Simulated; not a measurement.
# PaO: stress in a strained cell

PaO is deformed so: xy engineering shear strain of +3 %. What stress and forces result, by LAPW, PAW and all-electron datasets made for the crystal?

Program: an electronic-structure code. Level of theory: DFT PBE, scalar-relativistic. These are calculated values, not measurements.

## (1) The system as given

Symmetry: Fm-3m, No. 225, cubic system. Conventional cell: a = 4.923 Å, b = 4.923 Å, c = 4.923 Å, α = 90.00°, β = 90.00°, γ = 90.00°. Pa (site symmetry m-3m) has 6 O at 2.46 Å as nearest neighbours. Around O (site symmetry m-3m) lie 6 Pa at 2.46 Å.

As a file:

```
Pa O
1.0
     0.00000    2.46130    2.46130
     2.46130    0.00000    2.46130
     2.46130    2.46130    0.00000
Pa O
1 1
Direct
  0.50000 0.50000 0.50000
  0.00000 0.00000 0.00000
```

Atoms are numbered in the order of the input: Pa1, O2.

## (2) The deformed structure

Space group Fm-3m before, Immm after.

## (3) All-electron LAPW

Contents of input.yaml:

```yaml
crystal:
  lattice:
    - [0.0369195, 2.4613, 2.4613]
    - [2.4613, 0.0369195, 2.4613]
    - [2.4982195, 2.4982195, 0.0]
  atoms:
    - { symbol: Pa, position: [0.5, 0.5, 0.5] }
    - { symbol: O, position: [0.0, 0.0, 0.0] }
kpoints:
  mp_grid: { grid: [9, 9, 9] }
scf:
  occupations: { method: fermi_dirac, width: 0.03 }
hamiltonian:
  xc: pbe
  pseudopotentials: { kind: all_electron, lapw: { basis_error: 0.00025 } }
output:
  forces: true
  stress: true
  eigenvalues: true
```

The program printed, cut to the lines that bear on the results:

```text
LAPW: plane waves up to 9.414 Å⁻¹, error target 2.5e-4 eV per atom; small_component_spin mean_spin; O in spheres of 1.077 Å, 8 of its electrons in bands, Dirac shells []; Pa in spheres of 1.385 Å, 45 of its electrons in bands, Dirac shells []
band count auto-derived: 36 (N_el = 53.0; filled up to band 27; 32 by the electrons, moments and atoms)
[...]
Pseudopotentials: kind: all_electron
Pseudopotential: Pa, LAPW, valence charge 45, Koelling and Harmon's equation, gaussian nucleus
Pseudopotential: O, LAPW, valence charge 8, Koelling and Harmon's equation, gaussian nucleus
Functional definition: PBE
[...]
Crystal: 2 atoms, lattice volume = 29.814 Å³
Basis set: ecut = 337.6495515753311 eV, 411 PW (Γ), exchange–correlation at level 2
Bands: 36, of which v1, the nominal top of the filled ones, is band 27 counted from 1 (26 counted from 0)
Symmetry: 8 space group operations
Space group: Immm (ITA 71), of the structure as read, at distance tolerance 3.1e-5 Å
k-points: 125 of 729
[...]
SCF iter   1: F=—  HF=-741952.765897 eV  |F-HF|=—  |Δ(HF+E_count)|=         —  Δρ=1.03e-1  dr2=4.40e0  ethr=8.30e-3  ⟨swp⟩=2.0  Hψ=26655  notcnv=0
[...]
the basis was enlarged: its passes take 666.3 KiB over the memory plan, 1 of 1 planned eigensolver slots
[...]
SCF iter  11: F=-741949.304590 eV  HF=-741949.304590 eV  |F-HF|=2.55e-8  |Δ(HF+E_count)|=   4.44e-8  Δρ=1.37e-5  dr2=5.03e-8  ethr=5.00e-10  ⟨swp⟩=2.0  Hψ=12925  notcnv=0
[...]
SCF converged after 11 iterations
Free energy (F): -741949.304590 eV
[...]
E sigma→0 (E₀):  -741949.299220 eV
Entropy (-TS):   -0.010740 eV (-5.370 meV/atom)
Fermi energy:    26.050033 eV
[...]
--- Forces (eV/Å), atoms counted from 1 ---
  atom   1  Pa     0.00000000    -0.00000000     0.00000000
  atom   2  O      0.00000000     0.00000000     0.00000000
[...]
--- Stress (GPa, compression-positive) ---
        1.800953       0.497373       0.000000
        0.497373       1.800953       0.000000
        0.000000       0.000000       1.547529
  P = ⅓ Tr σ = 1.7165 GPa (17.165 kbar)
--- Band table (eV; the first three rows and the last of 125) ---
[...]
```

Run time: 51 s. Hardware: 1 thread, shared host.

Result: pressure 1.72 GPa; no gap.

## (4) PAW on the default files

Edit input.yaml of step 3 so:

```diff
@@ -14,3 +14,3 @@
   xc: pbe
-  pseudopotentials: { kind: all_electron, lapw: { basis_error: 0.00025 } }
+  pseudopotentials: { kind: paw }
 output:
@@ -19 +19,2 @@
   eigenvalues: true
+  efg: { contact_densities: true }
```

The program printed, cut to the lines that bear on the results:

```text
band count auto-derived: 19 (N_el = 19.0; filled up to band 10; 14 by the electrons, moments and atoms)
Pa: output.efg is read without spin–orbit coupling, which moves field gradients at and beside such atoms by some per cent and up to a factor of two; PAW files take it under magnetization.noncollinear and magnetization.spin_orbit
[...]
Pseudopotentials: kind: paw
Pseudopotential: Pa, paw, valence charge 13, recommended cutoff 420 eV (normal)
Pseudopotential: O, paw, valence charge 6, recommended cutoff 420 eV (normal)
[... 1 set-up line as earlier in the session ...]
[...]
Crystal: 2 atoms, lattice volume = 29.814 Å³
Basis set: ecut = 420 eV, 569 PW (Γ), exchange–correlation on 48×48×48 points (8 copies of the dense FFT grid, shifted against one another)
Bands: 19, of which v1, the nominal top of the filled ones, is band 10 counted from 1 (9 counted from 0)
[... 1 set-up line as earlier in the session ...]
[...]
  atom   1  Pa    -0.00000000     0.00000000    -0.00000000
  atom   2  O      0.00000000    -0.00000000     0.00000000
[...]
--- Stress (GPa, compression-positive) ---
        1.808930       0.486164       0.000000
        0.486164       1.808930       0.000000
        0.000000       0.000000       1.554969
  P = ⅓ Tr σ = 1.7243 GPa (17.243 kbar)
--- PAW observables at the nuclei: V_zz in 10²¹ V/m², potentials from the cell's mean, atoms counted from 1 ---
  atom   1  Pa V_zz =    +4.431301   η = 0.6484   by run symmetry: allowed
            electrostatic potential = -20822.306578 V   contact ρ = 33737691.481454 e/Å³
  atom   2  O  V_zz =    +0.098670   η = 0.8847   by run symmetry: allowed
            electrostatic potential = -637.173015 V   contact ρ = 2158.597680 e/Å³
--- Band table (eV; the first three rows and the last of 125) ---
  k-point 0: bands = ["-22.1336", "-0.6446", "2.2143", "2.3009", "2.3839", "14.0332", "14.0428", "14.0605", "19.3068", "19.4646", "20.1638", "20.4350", "20.7101", "21.9383", "21.9866", "22.0267", "22.4580", "22.4866", "22.5033"]
[...]
```

Run time: 5.1 s. Hardware: 1 thread, shared host.

Read from it: pressure 1.72 GPa; no gap; Vzz Pa1 4.43 (η = 0.65), O2 0.10 (η = 0.88) (10²¹ V/m²).

## (5) All-electron PAW on datasets made for the crystal

Edit input.yaml of step 4 so:

```diff
@@ -14,3 +14,3 @@
   xc: pbe
-  pseudopotentials: { kind: paw }
+  pseudopotentials: { kind: all_electron, datasets: crystal }
 output:
```

The program printed, cut to the lines that bear on the results:

```text
[...]
band count auto-derived: 22 (N_el = 19.0; filled up to band 10; 14 by the electrons, moments and atoms)
Pa: output.efg is read without spin–orbit coupling, which moves field gradients at and beside such atoms by some per cent and up to a factor of two; PAW files take it under magnetization.noncollinear and magnetization.spin_orbit
[...]
[... 1 set-up line as earlier in the session ...]
Pseudopotential: Pa, paw, valence charge 23, recommended cutoff 320 eV (normal), Koelling and Harmon's equation, gaussian nucleus
Pseudopotential: O, paw, valence charge 6, recommended cutoff 320 eV (normal), Koelling and Harmon's equation, gaussian nucleus
[... 1 set-up line as earlier in the session ...]
[...]
Crystal: 2 atoms, lattice volume = 29.814 Å³
Basis set: ecut = 320 eV, 387 PW (Γ), exchange–correlation on 48×48×48 points (8 copies of the dense FFT grid, shifted against one another)
[...]
--- Stress (GPa, compression-positive) ---
        1.802636       0.497771       0.000000
        0.497771       1.802636       0.000000
        0.000000       0.000000       1.549648
  P = ⅓ Tr σ = 1.7183 GPa (17.183 kbar)
  It holds what live shells' own plane waves past their cutoff add
--- PAW observables at the nuclei: V_zz in 10²¹ V/m², potentials from the cell's mean, atoms counted from 1 ---
  atom   1  Pa V_zz =    +4.373544   η = 0.6282   by run symmetry: allowed
            electrostatic potential = -20822.347619 V   contact ρ = 33706842.719031 e/Å³
  atom   2  O  V_zz =    +0.097443   η = 0.8732   by run symmetry: allowed
            electrostatic potential = -637.213261 V   contact ρ = 2159.126248 e/Å³
--- Band table (eV; the first three rows and the last of 125) ---
  k-point 0: bands = ["-16.4062", "5.0840", "7.9422", "8.0283", "8.1115", "19.7605", "19.7700", "19.7872", "25.0339", "25.1918", "25.8882", "26.1595", "26.4344", "27.6658", "27.7138", "27.7537", "28.1855", "28.2137", "28.2309", "29.3261"]
[...]
```

It took 22 s on 1 thread, shared host.

Result: pressure 1.72 GPa; no gap; Vzz Pa1 4.37 (η = 0.63), O2 0.10 (η = 0.87) (10²¹ V/m²).

## (6) Side by side

Stress (GPa, compression positive):

```
          method    xx    yy    zz    yz    xz    xy
            LAPW  1.80  1.80  1.55  0.00  0.00  0.50
             PAW  1.81  1.81  1.55  0.00  0.00  0.49
crystal datasets  1.80  1.80  1.55  0.00  0.00  0.50
```

| method | pressure (GPa) | Vzz Pa1 (10²¹ V/m²) | Vzz O2 (10²¹ V/m²) | SCF cycles, all passes | time |
| --- | --- | --- | --- | --- | --- |
| LAPW | 1.72 | – | – | 11 | 51 s |
| PAW | 1.72 | 4.43 | 0.10 | 6 | 5.1 s |
| crystal datasets | 1.72 | 4.37 | 0.10 | 10 | 22 s |

## (7) What came out

| quantity | value |
| --- | --- |
| pressure | LAPW 1.72, PAW 1.72, crystal datasets 1.72 GPa |
| largest shear or deviatoric stress (LAPW) | 0.50 GPa |

In words: The largest part of the stress beyond the pressure is 0.50 GPa in size, in the xy component; the atoms are carried along and not relaxed. No run of the undeformed cell stands beside it, so the pressure holds what the given cell had before the change. PAW: stress within 0.01 GPa of LAPW. Crystal datasets: stress within 0.01 GPa of LAPW. Spin-orbit coupling is left out, though the cell holds Pa; in elements this heavy it can shift bands and gaps by tenths of an eV. The 5f states are treated without spin polarisation or U, which may not suit them. PaO has an odd count of electrons, so a run without spin can force a false metal and spoil its energy.
